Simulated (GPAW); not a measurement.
# CdI2 (P-3m1) in GPAW: single point with PBE

Aim: the single point of CdI2 with PBE.

All numbers are computed with GPAW 26.7.0; they aren't measurements. Logs are shortened: lines on timing, memory, paths and dates and some standing lists are left out, and cuts for length are marked. The log counts tension as positive stress, the text compression.

## 1. The crystal as given

It takes space group P-3m1 (No. 164, trigonal). Conventional cell: a = 4.244 Å, b = 4.244 Å, c = 6.859 Å, α = 90.00°, β = 90.00°, γ = 120.00°. I (site symmetry 3m) is surrounded by 3 Cd at 2.99 Å. Cd (site symmetry -3m) has 6 I at 2.99 Å as nearest neighbours.

## 2. Single point, PBE

Input file run.py:

```python
from ase import Atoms
from ase.dft.bandgap import bandgap
from ase.io import write
from ase.units import GPa
from gpaw import GPAW, PW

atoms = Atoms(['I', 'I', 'Cd'],
              cell=[[4.244, 0.0, 0.0],
                    [-2.122, 3.6754118137, 0.0],
                    [0.0, 0.0, 6.859]],
              scaled_positions=[[0.6666666667, 0.3333333333, 0.7508],
                                [0.3333333333, 0.6666666667, 0.2492],
                                [0.0, 0.0, 0.0]],
              pbc=True)

calc = GPAW(mode=PW(450),
            xc='PBE',
            kpts={'size': (6, 6, 3), 'gamma': True},
            occupations={'name': 'fermi-dirac', 'width': 0.05},
            nbands=24,
            maxiter=120,
            txt='gpaw.txt')
atoms.calc = calc
energy = atoms.get_potential_energy()
forces = atoms.get_forces()
stress = atoms.get_stress()
calc.write('gs.gpw')
write('result.traj', atoms)
print(f'Energy: {energy:.6f} eV')
print('Forces (eV/A):')
print(forces.round(4))
print('Stress (GPa):', (stress / GPa).round(3))
print('Fermi level:', round(calc.get_fermi_level(), 4), 'eV')
print(f'Gap: {bandgap(calc)[0]:.4f} eV, direct: {bandgap(calc, direct=True)[0]:.4f} eV')
```

Potentials or basis: GPAW PAW data sets (gpaw-data 1.2.1), pw.

Command:

```bash
$ OMP_NUM_THREADS=1 python run.py
```

gpaw.txt:

```text
__  _  _
 | _ |_)|_||  |
 |__||  | ||/\| - 26.7.0

Input parameters:
  mode=PW(ecut=450.00000000000006),
  kpts=MonkhorstPack(size=(6, 6, 3), gamma=True),
  maxiter=120,
  nbands=24,
  occupations=Occupations(name='fermi-dirac', width=0.05),
  xc=XC(name='PBE')

Diagonalizing LCAO Hamiltonian
Converting LCAO to pw mode

             I

         I

       Cd

Atoms  # Å, Bohr magnetons
|   | symbol |         x |        y |        z |    initial magnetic moments |
|---|--------|-----------|----------|----------|-----------------------------|
| 0 |      I |  2.122000 | 1.225137 | 5.149737 | ( 0.0000,  0.0000,  0.0000) |
| 1 |      I | -0.000000 | 2.450275 | 1.709263 | ( 0.0000,  0.0000,  0.0000) |
| 2 |     Cd |  0.000000 | 0.000000 | 0.000000 | ( 0.0000,  0.0000,  0.0000) |

Unit cell  # Å
| periodic |         x |        y |        z |  lengths |     angles |
|----------|-----------|----------|----------|----------|------------|
|      yes |  4.244000 | 0.000000 | 0.000000 | 4.244000 |  90.000000 |
|      yes | -2.122000 | 3.675412 | 0.000000 | 4.244000 |  90.000000 |
|      yes |  0.000000 | 0.000000 | 6.859000 | 6.859000 | 120.000000 |

Number of symmetries: 12
Symmetry operations  # r_c * U_cc + t_c -> r_c
|    | kind |            matrix            |
|----|------|------------------------------|
|  0 |  σ   |  1, 1, 0,  0,-1, 0,  0, 0, 1 |
|  1 |  S6  |  1, 1, 0, -1, 0, 0,  0, 0,-1 |
|  2 |  E   |  1, 0, 0,  0, 1, 0,  0, 0, 1 |
|  3 |  C2  |  1, 0, 0, -1,-1, 0,  0, 0,-1 |
|  4 |  C2  |  0, 1, 0,  1, 0, 0,  0, 0,-1 |
|  5 |  C3  |  0, 1, 0, -1,-1, 0,  0, 0, 1 |
|  6 |  S6  |  0,-1, 0,  1, 1, 0,  0, 0,-1 |
|  7 |  σ   |  0,-1, 0, -1, 0, 0,  0, 0, 1 |
|  8 |  σ   | -1, 0, 0,  1, 1, 0,  0, 0, 1 |
|  9 |  i   | -1, 0, 0,  0,-1, 0,  0, 0,-1 |
| 10 |  C3  | -1,-1, 0,  1, 0, 0,  0, 0, 1 |
| 11 |  C2  | -1,-1, 0,  0, 1, 0,  0, 0,-1 |

BZ-sampling:
  Number of BZ points: 108
  Number of IBZ points: 17

  Monkhorst-Pack size: [6, 6, 3]
  Monkhorst-Pack shift: [0.08333333333333333, 0.08333333333333333, 0.0]

K-points  # in reciprocal-cell coordinates
|     |                                coordinates |     weight |
|-----|--------------------------------------------|------------|
|   0 | (  0.00000000,   0.00000000,   0.00000000) | 0.00925926 |
|   1 | (  0.00000000,   0.00000000,   0.33333333) | 0.01851852 |
|   2 | (  0.16666667,   0.00000000,  -0.33333333) | 0.05555556 |
|   3 | (  0.16666667,   0.00000000,   0.00000000) | 0.05555556 |
|   4 | (  0.16666667,   0.00000000,   0.33333333) | 0.05555556 |
|   5 | (  0.33333333,  -0.16666667,   0.00000000) | 0.05555556 |
|   6 | (  0.33333333,  -0.16666667,   0.33333333) | 0.11111111 |
|   7 | (  0.33333333,   0.00000000,  -0.33333333) | 0.05555556 |
|   8 | (  0.33333333,   0.00000000,   0.00000000) | 0.05555556 |
|   9 | (  0.33333333,   0.00000000,   0.33333333) | 0.05555556 |
| ... |                                            |            |
|  16 | (  0.50000000,   0.50000000,   0.33333333) | 0.05555556 |

Plane wave coefficients: 2340
Cutoff: 450.00000000000006 eV

Spin-components: 1 (collinear spins)
Bands:           24
Projectors:      16
Spin-degeneracy: 2
Datatype:        complex128

Parallelization:
  kpt:    1
  domain: 1
  band:   1

Density:
  Valence electrons: 26.0
  Components: 1
  Grid points: [21 21 35]
  Charge: 0.0  # |e|

Potential:
  Grid points: [21 21 35]

species:
  I:
    name:    Iodine
    Z:       53.0
    valence: 7
    core:    46
    charge:  0.0  # [|e|]
    compensation charges:
      type: gauss
      rc: 0.37  # [Å]
      lmax: 2
    cutoffs:
      filter: 2.06  # [Å]
      core: 2.90  # [Å]
    projectors
    | kind |    occ | energy [eV] | rcut [Å] |
    |------|--------|-------------|----------|
    |   5s |  2.000 |     -17.382 |    1.164 |
    |   5p |  5.000 |      -7.088 |    1.164 |
    |    s |        |       9.829 |    1.164 |
    |    p |        |      20.123 |    1.164 |
    |    d |        |       0.000 |    1.164 |

    Using partial waves for I as LCAO basis

  Cd:
    name:    Cadmium
    Z:       48.0
    valence: 12
    core:    36
    charge:  0.0  # [|e|]
    compensation charges:
      type: gauss
      rc: 0.38  # [Å]
      lmax: 2
    cutoffs:
      filter: 2.12  # [Å]
      core: 2.62  # [Å]
    projectors
    | kind |    occ | energy [eV] | rcut [Å] |
    |------|--------|-------------|----------|
    |   5s |  2.000 |      -5.655 |    1.191 |
    |   5p |  0.000 |      -1.186 |    1.228 |
    |   4d | 10.000 |     -11.739 |    1.164 |
    |    s |        |      21.556 |    1.191 |
    |    p |        |      26.026 |    1.228 |
    |    d |        |      15.473 |    1.164 |

    Using partial waves for Cd as LCAO basis

Reference energy: -539254.709669  # eV

eigensolver:
  PPCG
  Converge bands: occupied
  niter=2

density mixing:
  MSR1-Mixer
  Pratt-step length: 0.05
  Maximum mixing coefficient: 0.75
  Old densities: 10
  SVD Regularization: 0.005
  Good broyden scale: 1.0
  Trust region scale: 1.0
  Backstep threshold: 4.0
  History deletion threshold: 6.0
  Fourier metric: weight=20.0, sigma=0.015

occupation numbers:
  Fermi-Dirac:
    width: 0.0500  # eV

poisson solver:
  ecut: 3600.0000000000005  # eV

xc functional:
  name: PBE with 2 nearest neighbor stencil

convergence criteria:
- Maximum [total energy] change in last 3 cyles: 0.0005 eV / valence electron
- Maximum integral of absolute [dens]ity change: 0.0001 electrons / valence electron
- Maximum integral of absolute [eigenst]ate change: 4e-08 eV^2 / valence electron
maximum number of iterations: 120

SCF iterations
|iter     | |      energy | eigst |  dens |
|---------|-|-------------|-------|-------|
|iter:   1| |   -5.938969 | -0.89 |       |
|iter:   2| |   -5.858755 | -2.82 | -1.32 |
|iter:   3| |   -5.614359 | -1.78 | -1.36 |
|iter:   4| |   -5.612062 | -3.59 | -1.88 |
|iter:   5| |   -5.612024c| -4.13 | -2.44 |
|iter:   6| |   -5.612050c| -5.95 | -3.07 |
|iter:   7| |   -5.612052c| -6.89 | -3.65 |
|iter:   8| |   -5.612052c| -7.84c| -4.07c|

Converged in 8 steps
Energy contributions relative to reference atoms: (reference = -539254.709669)

Energy contributions:
  Kinetic:          24.869528
  Coulomb:         -22.131975
  Zero:              0.058691
  External:          0.000000
  Xc:               -8.408296
  Entropy:          -0.000000
  Spinorbit:         0.000000
  ----------------------------
  Free energy:      -5.612052
  Extrapolated:     -5.612052

dipole moment: (-6.938894, -12.018517, -22.428782)  # |e|*Ang

Fermi level: 4.247
Eigenvalues  # (at kpt = [0.000, 0.000, 0.000])
| band index |      eig [eV] | occ [0-2] |
|------------|---------------|-----------|
|          0 |        -9.208 |     2.000 |
|        ... |               |           |
|          5 |        -4.432 |     2.000 |
|          6 |        -4.432 |     2.000 |
|          7 |        -0.840 |     2.000 |
|          8 |         2.578 |     2.000 |
|          9 |         2.578 |     2.000 |
|         10 |         2.746 |     2.000 |
[... 8 lines left out ...]
|         19 |        12.150 |     0.000 |
|         20 |        12.150 |     0.000 |
|        ... |               |           |
|         23 |        13.215 |     0.000 |

Gap: 2.432 eV
Transition (v -> c):
  (s=0, k=3, n=12, [0.17, 0.00, 0.00]) -> (s=0, k=16, n=13, [0.50, 0.50, 0.33])
Direct/indirect transitions are different
Direct gap: 2.637 eV
Transition at: (s=0, k=0, n=12, [0.00, 0.00, 0.00])

Forces  # eV/Ang
|        x |       y |        z |
|----------|---------|----------|
|  0.00000 | 0.00000 | -0.11532 |  # I    0
|  0.00000 | 0.00000 |  0.11532 |  # I    1
| -0.00000 | 0.00000 |  0.00000 |  # Cd   2

Stress tensor  # eV/Ang^3
|         x |         y |         z |
|-----------|-----------|-----------|
| -0.009188 |  0.000000 |  0.000000 |
|  0.000000 | -0.009188 | -0.000000 |
|  0.000000 | -0.000000 | -0.009323 |

# Writing to gs.gpw (mode='')
```

Wall time 19 s (1 thread of Arm Neoverse V1, shared host); peak memory 0.16 GiB.

What came out:

```
Free energy            : -5.6121 eV
Pressure               : 1.5 GPa
Largest force          : 0.115 eV/Å
Band gap on the k mesh : 2.43 eV, indirect (least direct gap 2.64 eV)
```

Forces in eV/Å, atoms in the order of the input:
```
I    0.000  0.000 -0.115
I    0.000  0.000  0.115
Cd   0.000  0.000  0.000
```

Caveat: the cutoff is short for stress and forces, so pressures can be off by a GPa or more; spin-orbit coupling is left out, which moves the levels of the heavy elements; an odd mesh through Γ misses points on the zone boundary, where band edges often lie; this functional lacks dispersion, which binds the layers, so the pressure and a relaxed spacing across them are unreliable.
